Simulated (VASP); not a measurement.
# CuRhO2 (strained database structure), PBE single-point calculation: VASP's output and the unnamed code's

POSCAR

```
Cu Rh O
 1.0000000000000000
     1.5347276022321132    0.8860753942814594    5.6447957024999997
    -1.5347276022321132    0.8860753942814594    5.6447957024999997
     0.0000000000000000   -1.7721507885629189    5.6447957024999997
 Cu  Rh  O
   1   1   2
Cartesian
 -0.0000000000000000  0.0000000000000000  0.0000000000000000
  0.0000000000000001  0.0000000000000000  8.4671935537500005
  0.0000000000000000 -0.0000000000000000 15.1202890656786497
 -0.0000000000000000 -0.0000000000000000  1.8140980418213513
```

VASP ran with the recommended PBE PAW datasets (38 valence electrons in the cell).

From OUTCAR

```
k-points           NKPTS =    116   k-points in BZ     NKDIM =    116   number of bands    NBANDS=     27

   NELECT =      38.0000    total number of electrons

   dimension x,y,z NGX =    48 NGY =   48 NGZ =   48
   dimension x,y,z NGXF=    96 NGYF=   96 NGZF=   96

  energy-cutoff  :      520.00
  volume of cell :       46.06
      direct lattice vectors                 reciprocal lattice vectors
     1.534727602  0.886075394  5.644795702     0.325790713  0.188095356  0.059051443
    -1.534727602  0.886075394  5.644795702    -0.325790713  0.188095356  0.059051443
     0.000000000 -1.772150789  5.644795702     0.000000000 -0.376190712  0.059051443

 k-points in reciprocal lattice and weights: KPOINTS created by Atomic Simulation Env
   0.00000000  0.00000000  0.00000000       0.001
   0.10000000 -0.00000000  0.00000000       0.006
   0.20000000 -0.00000000  0.00000000       0.006
   0.30000000 -0.00000000  0.00000000       0.006
   0.40000000  0.00000000  0.00000000       0.006
   0.50000000 -0.00000000  0.00000000       0.003
   0.10000000  0.10000000  0.00000000       0.006
   0.20000000  0.10000000  0.00000000       0.012
   ...

 E-fermi :   6.7345

 k-point     1 :       0.0000    0.0000    0.0000
  band No.  band energies     occupation
      1     -40.2701      2.00000
      2     -40.2701      2.00000
      3     -40.1744      2.00000
      4     -14.0261      2.00000
      5     -12.5888      2.00000
      6      -2.1098      2.00000
      7      -0.5857      2.00000
      8      -0.5857      2.00000
      9       2.0702      2.00000
     10       2.6126      2.00000
     11       3.0633      2.00000
     12       3.0633      2.00000
     13       4.1987      2.00000
     14       4.1987      2.00000
     15       4.3388      2.00000
     16       4.3388      2.00000
     17       4.7241      2.00000
     18       4.7241      2.00000
     19       5.5600      2.00000
     20       8.5763      0.00000
     21       9.2276      0.00000
     22       9.2276      0.00000
     23      12.9479      0.00000
     24      14.5837      0.00000
     25      19.2342      0.00000
     26      23.0275      0.00000
     27      23.0275      0.00000

 k-point     2 :       0.1000   -0.0000    0.0000
  band No.  band energies     occupation
      1     -40.2872      2.00000
      2     -40.2739      2.00000
      3     -40.1714      2.00000
      4     -13.9338      2.00000
      5     -12.6261      2.00000
      6      -1.9685      2.00000
      7      -0.6690      2.00000
      8      -0.4943      2.00000
      9       2.1284      2.00000
     10       2.2842      2.00000
     11       2.7447      2.00000
     12       3.0586      2.00000
     13       4.2432      2.00000
     14       4.2740      2.00000
     15       4.3289      2.00000
     16       4.3688      2.00000
     17       4.8683      2.00000
     18       5.0092      2.00000
     19       5.5911      2.00000
     20       8.7037      0.00000
     21       8.9668      0.00000
     22       9.1471      0.00000
     23      13.3839      0.00000
     24      14.7707      0.00000
     25      19.5222      0.00000
     26      20.9557      0.00000
     27      21.9860      0.00000

 k-point     3 :       0.2000   -0.0000    0.0000
  band No.  band energies     occupation
      1     -40.3320      2.00000
      2     -40.2841      2.00000
      3     -40.1638      2.00000
      4     -13.6875      2.00000
      5     -12.7218      2.00000
      6      -1.5828      2.00000
      7      -0.7779      2.00000
      8      -0.2614      2.00000
      9       1.1831      2.00000
     10       2.2316      2.00000
     11       2.4074      2.00000
     12       3.3144      2.00000
     13       4.2366      2.00000
     14       4.3559      2.00000
     15       4.3721      2.00000
     16       4.4813      2.00000
     17       5.0865      2.00000
     18       5.5049      2.00000
     19       5.7012      2.00000
     20       8.3880      0.00000
     21       8.9672      0.00000
     22       9.0841      0.00000
     23      14.2918      0.00000
     24      15.2686      0.00000
     25      17.9915      0.00000
     26      20.4338      0.00000
     27      20.5647      0.00000

 ...

  Total        2.1336538      2.1336538      3.2934449      0.0000000     -0.0000000      0.0000000
  in kB       74.2220718     74.2220718    114.5669943      0.0000000     -0.0000000      0.0000000
  external PRESSURE =      87.6703793 kB  Pullay stress =       0.0000000 kB

 POSITION                                       TOTAL-FORCE (eV/Angst)
 -----------------------------------------------------------------------------------
      0.00000      0.00000      0.00000        -0.000000      0.000000      0.000000
      0.00000      0.00000      8.46719         0.000000      0.000000      0.000000
      0.00000      0.00000     15.12029         0.000000     -0.000000     -0.172483
      0.00000      0.00000      1.81410         0.000000      0.000000      0.172483
 -----------------------------------------------------------------------------------
    total drift:                               -0.000000     -0.000000      0.000000

  FREE ENERGIE OF THE ION-ELECTRON SYSTEM (eV)
  ---------------------------------------------------
  free  energy   TOTEN  =       -23.4083808760 eV

  energy  without entropy=      -23.4083808760  energy(sigma->0) =      -23.40838088
```

The two codes use different PAW datasets and cutoffs. VASP's cell holds 38 valence electrons and the unnamed code's 48. The unnamed code's stress includes a Pulay correction; VASP's doesn't.

Problem. What does the unnamed code give for the same cell and level of theory?

Solution. gap between bands v and c 0.71 eV; least direct gap 1.08 eV; pressure 8.2 GPa; largest force 0.09 eV/Å.

The unnamed code printed

```
SCF 1 converged in 7 iterations: F = -14160.418276 eV  dr2 = 7.46e-8
  greatest PAW one-centre occupation: 1.000 electrons in one spin orbital (limit 2), on the Cu atom at site 0 (counted from 0), in its partial waves of l = 0
NSCF: frozen V_eff on 11 k-points
SCF converged after 7 iterations
Free energy (F): -14160.418276 eV
Harris-Foulkes:  -14160.418276 eV  (|F-HF|=1.30e-7)
Internal energy: -14160.418276 eV  (E = F + TS)
E sigma→0 (E₀):  -14160.418276 eV
Fermi energy:    13.239015 eV
--- Per-component energies (eV) ---
  E_band       = -633.562182
  E_kinetic    = 1222.253022
  E_local      = -7430.708357  (includes V_loc(G=0)·N_el)
  E_nonlocal   = 846.038527
  E_hartree    = 3052.580967
  E_xc         = -455.956641
  E_vxc        = -578.415661  (∫ρ·V_xc dr)
  E_paw        = -5568.307985  (= ΣΔE_a)
  E_vpaw       = -797.913034  (= ΣTr[D̂ρ^β])
  E_aug_tail   = 0.006423  (compensation charges beyond the density's cutoff)
  E_ewald      = -5826.324231
  E_smearing   = -0.000000  (= −TS)
  E_closure    = -0.000000  (closes the sum)
  Σ components = -14160.418276   (vs F -14160.418276, Δ=0.00e0)
--- Forces (eV/Å), atoms counted from 1 ---
  atom   1  Cu     0.00000000     0.00000000     0.00000000
  atom   2  Rh    -0.00000000     0.00000000    -0.00000000
  atom   3  O      0.00000000    -0.00000000    -0.09050604
  atom   4  O      0.00000000     0.00000000     0.09050604
  max |Σ_I F_I| component: 4.16e-17 eV/Å
--- Stress (GPa, compression-positive) ---
        7.269072       0.000000      -0.000000
        0.000000       7.269072      -0.000000
        0.000000      -0.000000      10.190617
  P = ⅓ Tr σ = 8.2429 GPa (82.429 kbar)
--- Band table (eV; the first three rows and the last of 116) ---
  k-point 0: bands = ["-99.1338", "-65.8340", "-56.7328", "-56.4119", "-56.4119", "-33.7350", "-33.7350", "-33.6403", "-7.5332", "-6.0904", "4.3715", "5.9075", "5.9075", "8.5673", "9.1078", "9.5604", "9.5604", "10.7217", "10.7217", "10.8659", "10.8659", "11.2344", "11.2344", "12.0549", "15.0866", "15.7330", "15.7330", "19.4414", "21.0793"]
  k-point 1: bands = ["-99.1338", "-65.8327", "-56.7327", "-56.4127", "-56.4121", "-33.7523", "-33.7389", "-33.6373", "-7.4411", "-6.1281", "4.5130", "5.8237", "5.9990", "8.6240", "8.7801", "9.2419", "9.5572", "10.7747", "10.7976", "10.8519", "10.9001", "11.3733", "11.5148", "12.0859", "15.2125", "15.4733", "15.6527", "19.8766", "21.2658"]
  k-point 2: bands = ["-99.1337", "-65.8290", "-56.7325", "-56.4146", "-56.4127", "-33.7973", "-33.7491", "-33.6296", "-7.1951", "-6.2254", "4.8995", "5.7133", "6.2322", "7.6780", "8.7275", "8.9022", "9.8155", "10.7704", "10.8768", "10.8921", "11.0186", "11.5889", "12.0081", "12.1964", "14.8954", "15.4731", "15.5901", "20.7831", "21.7620"]
  k-point 115: bands = ["-99.1338", "-65.8341", "-56.7328", "-56.4119", "-56.4119", "-33.7350", "-33.7350", "-33.6404", "-7.3762", "-6.3154", "5.4043", "5.9950", "5.9950", "6.8437", "8.9625", "8.9625", "9.2178", "10.8284", "10.8284", "11.0554", "11.0554", "11.7049", "11.7049", "12.5574", "15.4248", "15.4248", "16.2349", "17.7921", "21.6137"]
```

The PBE single point behind this (4 atoms in its input) took 7.5 min on one MPI rank of Intel Xeon Platinum 8488C. The command was `mpirun -np 1 vasp_std`. The host was shared, so the time is rough.
